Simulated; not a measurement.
## Cs3Sc2Br9: field gradients at two levels of theory

Cell: a Materials Project structure (computed, not necessarily an observed phase), atoms as given.

Space group P6_3/mmc (No. 194); a = 7.7546, c = 19.4394 Å, γ = 120.00°.

```csv
site,Wyckoff,site symmetry,x,y,z
Cs1,4f,3m.,0.6667,0.3333,0.5748
Cs5,2b,-6m2,0.0000,0.0000,0.7500
Sc,4f,3m.,0.6667,0.3333,0.1557
Br11,12k,.m.,0.3397,0.1699,0.0881
Br23,6h,mm2,0.0220,0.5110,0.7500
```

One atom of each set is listed.

First run. All values are calculated (DFT, PBE, plane waves and PAW, scalar-relativistic, 420 eV cutoff, Γ-centred 4×4×2 k-points, Fermi–Dirac smearing 0.02 eV), not measured.

| site | V_zz (10²¹ V/m²) | η |
| --- | --- | --- |
| Cs1 | 2.29 | 0.00 |
| Cs5 | -1.23 | 0.00 |
| Sc | 0.54 | 0.00 |
| Br11 | 8.37 | 0.02 |
| Br23 | -12.50 | 0.39 |

Second run. The same atoms and settings, except that the functional is r2SCAN and the cutoff is 500 eV.

(1) What does the second run give?

Results:

(1) 

```tsv
site	V_zz	η	change of V_zz
Cs1	2.50	0.00	+0.21
Cs5	-1.39	0.00	-0.16
Sc	0.54	0.00	0.00
Br11	8.50	0.02	+0.13
Br23	-12.25	0.38	+0.25
```

The largest change of V_zz is on Br23, from -12.50 to -12.25. In per cent, |V_zz| changes by +9 to +14 on Cs, +1 on Sc, -2 to +2 on Br (all sites that start above 0.5).

Without spin–orbit coupling (the program notes it for Cs) the gradients can shift by some per cent, and by up to a factor of two, as the program warns.

Of two timed runs behind this (inputs of 28 atoms), the shorter took 2 min of wall time and the longer 4.3 min, on 2 threads of Arm Neoverse N1. Launch command: `dft run input.yaml --threads 2 --pin off --max-ram 5120MiB --backend cpu --events-out ev --progress --plain --runs-dir out`. The hosts were shared, so the times are rough. The program was a development build.
